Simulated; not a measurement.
# AlP: the effect of functional

Crystal: AlP.

```xyz
2
Lattice="0.0000 2.7255 2.7255 2.7255 0.0000 2.7255 2.7255 2.7255 0.0000" Properties=species:S:1:pos:R:3 pbc="T T T"
P     4.0882    4.0882    4.0882
Al    0.0000    0.0000    0.0000
```

Alike in all runs:

| Item | Value |
| --- | --- |
| Program | unnamed code |
| Task | single point |
| Potentials or basis | all-electron PAW datasets made for the crystal |
| k mesh | 6 × 6 × 6 |
| Occupations | fermi-dirac, width 0.05 eV |
| Spin | no spin polarisation |

```tsv
functional	cutoff	gap on the mesh (eV)	pressure (GPa)
PBEsol	180 eV (chosen from the basis error)	1.43	0.9
HSE06	290 eV (chosen from the basis error)	?	?
PBE0	290 eV (chosen from the basis error)	2.94	1.1
```

Problem. What does the run with functional HSE06 give?

Solution. gap on the mesh 2.26 eV; pressure 1.3 GPa.

A k mesh can miss the band edges.

The runs don't all hold the same shells in valence.

Time and hardware: 3 timed runs behind this (inputs of 2 atoms) took 1.5 to 99 s of wall time each, on 1 to 2 threads of AMD EPYC 7R13 (Zen 3) or Arm Neoverse V2. The hosts were shared with other jobs. The program was a development build.
